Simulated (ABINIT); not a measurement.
# Nb (Im-3m) in ABINIT: a series of runs, part 2 of 2

ABINIT 10.8.3 (patched build).

## (5) Band structure, PW91, spin-orbit coupling, no magnetisation

The input, run.abi:

```
# Datasets: ground state, then fixed potential
ndtset 2

# Pseudopotentials
pp_dirpath "./"
pseudos "Nb.GGA_PBE-JTH.xml"

# Structure
acell 2.8820459413 2.8820459413 2.8820459413 Angstrom
rprim
    -0.5773502692     0.5773502692     0.5773502692
     0.5773502692    -0.5773502692     0.5773502692
     0.5773502692     0.5773502692    -0.5773502692
ntypat 1
znucl 41
natom 1
typat 1
xcart
     0.0000000000     0.0000000000     0.0000000000 Angstrom

# Plane-wave basis
ecut 15.0
pawecutdg 30.0

# Exchange and correlation
ixc -109134

# Bands and occupations
occopt 3
tsmear 0.00183747

# Spin
nspinor 2
nspden 1
pawspnorb 1

# SCF cycle
nstep 100

# Output
iomode 3
prtwf 0
prteig 0
prtebands 0
prtden1 1

# Dataset 1
kptopt1 4
ngkpt1 11 11 11
nshiftk1 1
shiftk1 0.0 0.0 0.0
nband1 22
tolvrs1 1.0e-9

# Dataset 2: bands along G-H-N-G-P-H
iscf2 -2
getden2 1
nband2 30
nbdbuf2 2
tolwfr2 1.0e-12
kptopt2 -5
ndivsm2 8
prteig2 1
prtvol2 -3
kptbounds2
     0.0000000000     0.0000000000     0.0000000000
     0.5000000000    -0.5000000000     0.5000000000
     0.0000000000     0.0000000000     0.5000000000
     0.0000000000     0.0000000000     0.0000000000
     0.2500000000     0.2500000000     0.2500000000
     0.5000000000    -0.5000000000     0.5000000000
```

Potentials or basis: JTH PAW PBE v2.0.

Launch:

```sh
abinit run.abi > log 2>&1
```

run.abo:

```text
.Version 10.8.3 of ABINIT
 DATASET    1 : space group I4 3 2 (#211); Bravais cI (body-center cubic)
================================================================================
 Values of the parameters that define the memory need for DATASET  1.
     intxc =       0    ionmov =       0      iscf =      17    lmnmax =      18
     lnmax =       6     mgfft =      20  mpssoang =       3    mqgrid =    3001
     natom =       1  nloc_mem =       2    nspden =       1   nspinor =       2
    nsppol =       1      nsym =      24    n1xccc =       1    ntypat =       1
    occopt =       3   xclevel =       2
       mpw =         370          nfft =        8000          nkpt =          66
 PAW method is used; the additional fine FFT grid is defined by:
   mgfftf=        30    nfftf =     27000
================================================================================
================================================================================

 DATASET    2 : space group I4 3 2 (#211); Bravais cI (body-center cubic)
================================================================================
 Values of the parameters that define the memory need for DATASET  2.
     intxc =       0    ionmov =       0      iscf =      -2    lmnmax =      18
     lnmax =       6     mgfft =      20  mpssoang =       3    mqgrid =    3001
     natom =       1  nloc_mem =       2    nspden =       1   nspinor =       2
    nsppol =       1      nsym =      24    n1xccc =       1    ntypat =       1
    occopt =       3   xclevel =       2
       mpw =         370          nfft =        8000          nkpt =          48
 PAW method is used; the additional fine FFT grid is defined by:
   mgfftf=        30    nfftf =     27000
================================================================================
================================================================================

--------------------------------------------------------------------------------
------------- Echo of variables that govern the present computation ------------
--------------------------------------------------------------------------------
 -outvars: echo values of preprocessed input variables --------
            acell      5.4462775113E+00  5.4462775113E+00  5.4462775113E+00 Bohr
              amu      9.29063800E+01
[... 803 lines left out ...]
 length scales=  5.446277511341  5.446277511341  5.446277511341 bohr
              =  2.882045941300  2.882045941300  2.882045941300 angstroms
 Eigenvalues (hartree) for nkpt=  48  k points:
 kpt#   1, nband= 30, wtk=  1.00000, kpt=  0.0000  0.0000  0.0000 (reduced coord)
  -1.50233   -1.50233   -0.64950   -0.64950   -0.57076   -0.57076   -0.57076   -0.57076
   0.28300    0.28300    0.50927    0.50927    0.50927    0.50927    0.51330    0.51330
   0.61499    0.61499    0.61499    0.61499    1.01861    1.01861    1.01861    1.01861
   1.01861    1.01861    1.40750    1.40750    1.40750    1.40750
 kpt#   2, nband= 30, wtk=  1.00000, kpt=  0.0455 -0.0455  0.0455 (reduced coord)
  -1.50199   -1.50199   -0.65024   -0.65024   -0.57193   -0.57193   -0.57136   -0.57136
   0.28913    0.28913    0.50861    0.50861    0.51020    0.51020    0.51450    0.51450
   0.60594    0.60594    0.61809    0.61809    1.02715    1.02715    1.02918    1.02918
   1.02924    1.02924    1.33702    1.33702    1.41772    1.41772
 kpt#   3, nband= 30, wtk=  1.00000, kpt=  0.0909 -0.0909  0.0909 (reduced coord)
  -1.50105   -1.50105   -0.65247   -0.65247   -0.57533   -0.57533   -0.57328   -0.57328
   0.30672    0.30672    0.50748    0.50748    0.51001    0.51001    0.52180    0.52180
   0.58176    0.58176    0.62676    0.62676    1.04923    1.04923    1.05921    1.05921
   1.05945    1.05945    1.23574    1.23574    1.44856    1.44945
 kpt#   4, nband= 30, wtk=  1.00000, kpt=  0.1364 -0.1364  0.1364 (reduced coord)
  -1.49960   -1.49960   -0.65586   -0.65586   -0.58022   -0.58022   -0.57632   -0.57632
[... 209 lines left out ...]
  -1.48912   -1.48912   -0.67673   -0.67673   -0.60493   -0.60493   -0.60048   -0.60048
   0.38098    0.38098    0.38134    0.38134    0.60563    0.60563    0.67453    0.67453
   0.67544    0.67544    0.84585    0.84585    0.85931    0.85931    0.86979    0.86979
   1.21813    1.21813    1.21863    1.21863    1.22250    1.22250
 kpt#  47, nband= 30, wtk=  1.00000, kpt=  0.4750 -0.4250  0.4750 (reduced coord)
  -1.48853   -1.48853   -0.67763   -0.67763   -0.60447   -0.60447   -0.60332   -0.60332
   0.36992    0.36992    0.37002    0.37002    0.66525    0.66525    0.68895    0.68895
   0.69217    0.69217    0.82283    0.82283    0.84018    0.84018    0.84755    0.84755
   1.17908    1.17908    1.23485    1.23485    1.23500    1.23500
 kpt#  48, nband= 30, wtk=  1.00000, kpt=  0.5000 -0.5000  0.5000 (reduced coord)
  -1.48831   -1.48831   -0.67797   -0.67797   -0.60429   -0.60429   -0.60429   -0.60429
   0.36612    0.36612    0.36612    0.36612    0.69512    0.69512    0.69512    0.69512
   0.70111    0.70111    0.81019    0.81019    0.83218    0.83218    0.83218    0.83218
   1.16301    1.16301    1.24141    1.24141    1.24141    1.24141

== END DATASET(S) ==============================================================
================================================================================

 -outvars: echo values of variables after computation  --------
            acell      5.4462775113E+00  5.4462775113E+00  5.4462775113E+00 Bohr
           etotal1    -5.7595513522E+01
            fcart1    -0.0000000000E+00 -0.0000000000E+00 -0.0000000000E+00
            rprim     -5.7735026920E-01  5.7735026920E-01  5.7735026920E-01
                       5.7735026920E-01 -5.7735026920E-01  5.7735026920E-01
                       5.7735026920E-01  5.7735026920E-01 -5.7735026920E-01
           strten1     1.1711354744E-04  1.1711354744E-04  1.1711354744E-04
                       0.0000000000E+00  0.0000000000E+00  0.0000000000E+00
 Calculation completed.
```

Results:

* Free energy: -1567.2538 eV
* Band gap on the k mesh: none (metal or under the smearing width)
* Valence electrons inside the program's atomic spheres: Nb 10.14 (radii [1.1753] Å)

Levels at the corners of the path, in eV from the Fermi level:
| point | band 9 | band 10 | band 11 | band 12 | band 13 | band 14 | band 15 | band 16 |
| --- | --- | --- | --- | --- | --- | --- | --- | --- |
| Γ | -5.81 | -5.81 | 0.35 | 0.35 | 0.35 | 0.35 | 0.46 | 0.46 |
| H | -3.55 | -3.55 | -3.55 | -3.55 | 5.41 | 5.41 | 5.41 | 5.41 |
| N | -3.58 | -3.58 | -1.57 | -1.57 | 2.26 | 2.26 | 3.24 | 3.24 |
| Γ | -5.81 | -5.81 | 0.35 | 0.35 | 0.35 | 0.35 | 0.46 | 0.46 |
| P | -1.13 | -1.13 | -0.99 | -0.99 | -0.99 | -0.99 | 4.03 | 4.03 |
| H | -3.55 | -3.55 | -3.55 | -3.55 | 5.41 | 5.41 | 5.41 | 5.41 |

Caveat: the cutoff is too short for stress, so the log's stress isn't used; the PAW data sets were made with another functional, which shifts forces and pressure a little.

## (6) Summary

| task | level | spin | gap on the mesh (eV) | V0 of scaled cells (Å³/atom) | B0 (GPa) |
| --- | --- | --- | --- | --- | --- |
| equation of state | BP86 | off | - | 18.22 | 171 |
| equation of state | BLYP+D2 | off | - | 18.90 | 159 |
| band structure | revPBE | off | none | - | - |
| band structure | PW91 | SOC, no magnetisation | none | - | - |

Alike in all rows: potentials or basis JTH PAW PBE v2.0; cell as given; k mesh 11 × 11 × 11; cutoff (eV) 408; smearing fermi-dirac 0.05 eV.

Caveats: the PAW data sets were made with another functional, which shifts forces and pressure a little; pressures at fixed basis lie under the slope of the energies (some runs).

Total energies depend on the potentials used, so only differences within one code and one set of settings carry meaning.

## (7) Comparison with measurements

Step 2. A measured bulk modulus of Nb is 169 GPa (quoted in “Pressure effects on the electronic structure and superconductivity of (TaNb)0.67(HfZrTi)0.33 high entropy alloy”, 2019, arxiv:1910.08312); the calculated 171 GPa misses it by +1.2 %. The fit is for a static lattice scaled at fixed shape and fixed fractional positions.

Step 3. A measured bulk modulus of Nb is 169 GPa (quoted in “Pressure effects on the electronic structure and superconductivity of (TaNb)0.67(HfZrTi)0.33 high entropy alloy”, 2019, arxiv:1910.08312); the calculated 159 GPa misses it by -6.0 %. The fit is for a static lattice scaled at fixed shape and fixed fractional positions.
